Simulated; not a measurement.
A sound run on CuNi (R-3m), parallel moments (DFT, PBE, PAW with the program's default frozen-core files, scalar-relativistic):

```yaml
crystal:
  lattice:
    - [1.2389857026, 0.7153287289, 4.0715166638]
    - [-1.2389857026, 0.7153287289, 4.0715166638]
    - [0.0, -1.4306574578, 4.0715166638]
  atoms:
    - { symbol: Cu, position: [0.0, 0.0, 0.0], spin: 0.7 }
    - { symbol: Ni, position: [0.5, 0.5, 0.5], spin: 1.5 }
magnetization:
  spin_polarized: true
kpoints:
  mp_grid: { grid: [15, 15, 15] }
scf:
  occupations: { method: fermi_dirac, width: 0.05 }
  lower_state_search: "off"
hamiltonian:
  xc: pbe
  pseudopotentials: { kind: paw }
output:
  forces: true
  stress: true
  eigenvalues: true
  populations: true
```

It converged in 20 iterations. Site moments (μB): Cu1 0.00, Ni2 0.16. Cell moment 0.15 μB. Pressure 8.56 GPa.

The input is then changed, output keys apart:

```diff
-  mp_grid: { grid: [15, 15, 15] }
+  mp_grid: { grid: [5, 5, 5] }
-  lower_state_search: "off"
+  lower_state_search: full
```

Problem. What happens?

Solution. The run converged. Free energy -12464.7839 eV against -12464.8445 eV, cell moment 0.72 μB, pressure 10.42 GPa. These settings were drawn wide on purpose, so the numbers show their effect and aren't offered as converged values.
```
basis.fft_grid_basis auto: the FFT boxes are laid along the combinations [[1, 0, -1], [0, 1, -1], [0, 0, 1]] of the cell's own vectors, 2.478, 2.478 and 4.316 Å long. The dense box has 18×18×30 points. Along the cell's own vectors, as sized, it would have 30×30×30, 2.78 times as many. Of the 12 symmetry operations that the crystal satisfies within crystal.symmetry.tolerance (time reversal apart; o …
the run goes by scf.lower_state_search full: where its kind and settings allow, a search for a lower-energy state can add stability tests and further SCF calculations, which can take many times as long as the SCF (see the manual's entry of the key); standard usually adds fewer, off none
Engine: dft
Pseudopotentials: kind: paw
Pseudopotential: Cu, paw, valence charge 19, recommended cutoff 420 eV (normal), Cu.paw
Pseudopotential: Ni, paw, valence charge 18, recommended cutoff 420 eV (normal), Ni.paw
Functional definition: PBE
  parameter kappa = 0.804
  parameter beta = 0.06672455060314922
  exchange = pbe_x(kappa = kappa, mu = beta*pi^2/3)
  correlation = pbe_c(beta = beta)
Crystal: 2 atoms, lattice volume = 21.651 Å³
Basis set: ecut = 420 eV, 391 PW (Γ), FFT grids on a1−a3, a2−a3, a3, exchange–correlation on 36×36×60 points (8 copies of the dense FFT grid, shifted against one another)
Bands: 24, of which v1, the nominal top of the filled ones, is band 19 counted from 1 (18 counted from 0)
Symmetry: 12 space group operations
Space group: R-3m (ITA 166), of the structure as read, at distance tolerance 2.8e-5 Å
[...]
--- Stress (GPa, compression-positive) ---
       10.592782       0.000000       0.000000
        0.000000      10.592782       0.000000
       -0.000000       0.000000      10.088232
  P = ⅓ Tr σ = 10.4246 GPa (104.246 kbar)
--- Band table (eV; the first three rows and the last of 38) ---
  k-point 0 ↑: bands = ["-94.2047", "-85.1373", "-51.6055", "-51.4956", "-51.4956", "-45.5792", "-45.5792", "-45.2244", "8.8506", "13.2442", "15.3978", "15.3978", "15.7097", "15.7097", "15.7176", "16.6218", "16.6218", "17.5922", "17.6918", "17.6918", "23.3851", "40.4650", "41.8980", "42.5507"]
  k-point 1 ↑: bands = ["-94.1999", "-85.1291", "-51.6002", "-51.5362", "-51.5058", "-45.6395", "-45.5941", "-45.2169", "10.2380", "13.9747", "14.9690", "15.1587", "15.6472", "15.8370", "15.9677", "16.1124", "16.5294", "16.8522", "17.5186", "20.6508", "24.1700", "33.0688", "36.8647", "38.6948"]
  k-point 2 ↑: bands = ["-94.1920", "-85.1158", "-51.6014", "-51.5915", "-51.5221", "-45.7363", "-45.6181", "-45.2049", "13.2067", "14.1991", "14.4280", "14.9424", "15.4010", "15.9367", "16.0440", "16.7533", "17.1858", "17.5892", "17.9510", "22.9899", "24.3259", "29.1100", "29.3935", "36.0712"]
  k-point 18 ↓: bands = ["-94.1496", "-84.2940", "-51.5419", "-51.4915", "-51.4610", "-44.7183", "-44.6714", "-44.6206", "11.9396", "12.5736", "14.9145", "15.1464", "15.7515", "16.0169", "16.2138", "16.6396", "17.3088", "17.4735", "17.9522", "18.3327", "32.1923", "33.0624", "34.0159", "37.5609"]
--- Löwdin populations: 2 sites ---
  site symbol       q [e]    m [muB]
     0     Cu     18.7788     0.0608
     1     Ni     17.8337     0.6801
  spilling = 0.010473 (of n_electrons = 37.000000)
```

Cost: of two timed runs behind this (inputs of 2 atoms), the shorter needed 31 s of wall time and the longer 54 s, on one thread of Arm Neoverse V1. Launch command: `dft run input.yaml --threads 1 --pin off --max-ram 3072MiB --backend cpu --events-out ev --progress --plain --runs-dir out`. The hosts were shared with other jobs. The program was a development build.
